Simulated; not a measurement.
# Structure optimisation: rhenium, hcp

Computed with an electronic-structure code, DFT, RPBE, plane waves (420 eV) with PAW, scalar-relativistic. (PAW data from PBE, frozen cores regenerated.)

k-point mesh 13×13×7, Fermi-Dirac smearing 0.1 eV, no spin polarisation. Cell and atoms relax.

Starting structure:

```yaml
crystal:
  lattice:
    - [2.7607987292, 0.0, 0.0]
    - [-1.3803993646, 2.3909218342, 0.0]
    - [0.0, 0.0, 4.4582]
  atoms:
    - { symbol: Re, position: [0.3333333333, 0.6666666667, 0.25] }
    - { symbol: Re, position: [0.6666666667, 0.3333333333, 0.75] }
hamiltonian:
  xc: rpbe
  pseudopotentials:
    kind: paw
    paw:
      Re: "pseudopotentials/Re.paw"
basis:
  ecutwfc: 420
  fft_grid_basis: typed
kpoints:
  mp_grid: { grid: [13, 13, 7], shift: [0, 0, 0] }
magnetization:
  spin_polarized: false
scf:
  occupations: { method: fermi_dirac, width: 0.1 }
relax:
  max_steps: 60
  f_tol: 0.01
  cell: {}
```

**Question.** The pressure at the start is 10.0 GPa. By how much does the volume change?

**Answer.** From 14.71 to 15.11 Å³ per atom, 2.7 %. The final cell has a = 2.786 Å, c = 4.496 Å (c/a = 1.613).

**Question.** How much energy does the relaxation gain?

**Answer.** 12.2 meV per atom.

Path of the relaxation (the plane waves are chosen anew near the end, which can shift the energy a little):

```json
{"step": "0", "E − E(final) (meV/atom)": "12.21", "V (Å³/atom)": "14.714", "P (GPa)": "10.01", "max force (eV/Å)": "0.000"}
{"step": "1", "E − E(final) (meV/atom)": "0.69", "V (Å³/atom)": "15.161", "P (GPa)": "-1.08", "max force (eV/Å)": "0.000"}
{"step": "2", "E − E(final) (meV/atom)": "0.48", "V (Å³/atom)": "15.116", "P (GPa)": "-0.05", "max force (eV/Å)": "0.000"}
{"step": "3", "E − E(final) (meV/atom)": "0.48", "V (Å³/atom)": "15.114", "P (GPa)": "0.00", "max force (eV/Å)": "0.000"}
{"step": "4", "E − E(final) (meV/atom)": "0.00", "V (Å³/atom)": "15.114", "P (GPa)": "0.00", "max force (eV/Å)": "0.000"}
```

Time and hardware: a run of the RPBE relaxation behind this (2 atoms in its input) needed 2.5 s (wall time) on 4 threads (processor not recorded). The program was a development build.
